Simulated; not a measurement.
One structure, 4 elements: MgO, MgS, MgSe, MgTe

Plane-wave DFT with scalar-relativistic PAW potentials, cutoff 420 eV, Γ-centred meshes chosen by cell and gap, Gaussian smearing with energies taken to zero width. Every cell was relaxed (cell and atoms) in a run of its own, within the symmetry of its start. Functional: PBEsol.

All members share space group F-43m and the same sites; only the element on one set of sites changes (O, S, Se, Te). Members needn't be the stable form of their composition. Energies over the elements, where given, are against the elements' standard states in the same functional (H₂, N₂, O₂ and halogens uncorrected, Hg as a solid). The first member:

Space group F-43m (No. 216). a = 4.575 Å, b = 4.575 Å, c = 4.575 Å, α = 90.00°, β = 90.00°, γ = 90.00°
| atom | site | symmetry | x | y | z |
| --- | --- | --- | --- | --- | --- |
| Mg | 4a | -43m | 0.0000 | 0.0000 | 0.0000 |
| O | 4c | -43m | 0.2500 | 0.2500 | 0.2500 |

| compound | V (Å³/atom) | a (Å) | gap on mesh (eV) | energy over elements (eV/atom) |
| --- | --- | --- | --- | --- |
| MgO | 11.97 | 4.575 | 3.49 | -2.618 |
| MgS | 22.57 | 5.652 | 3.32 | -1.410 |
| MgTe | 33.37 | 6.439 | 2.35 | -0.826 |

Predict the member with Se.

V (Å³/atom) 26.17, a (Å) 5.938, gap on mesh (eV) 2.52, energy over elements (eV/atom) -1.213. Interpolating linearly in period between S and Te would give 27.97 Å³/atom (6.9 % too large) and a gap of 2.83 eV, with -1.118 eV/atom over the elements. Over the whole series the volume grows at each step down the group; the gap narrows; binding against the elements weakens. The p levels of the anion rise down the group and lift the valence band, the usual cause of such narrowing. Less electronegative, larger anions gain less from charge transfer and lattice energy, in line with the weaker binding.

Spin-orbit coupling is left out, which matters for the bands of heavy elements.

Time and hardware: 9 timed runs behind this (inputs of 2 to 32 atoms) needed 0.89 to 9.9 s of wall time each (median 4.2 s), on 1 to 8 threads of various Arm Neoverse and Intel Xeon processors (where recorded). Launch command of the longest: `dft run input.yaml --threads 1 --pin off --max-ram 2560MiB --backend cpu --events-out ev --progress --plain --runs-dir out`. Some hosts were shared, so the times are rough. The program was a development build.
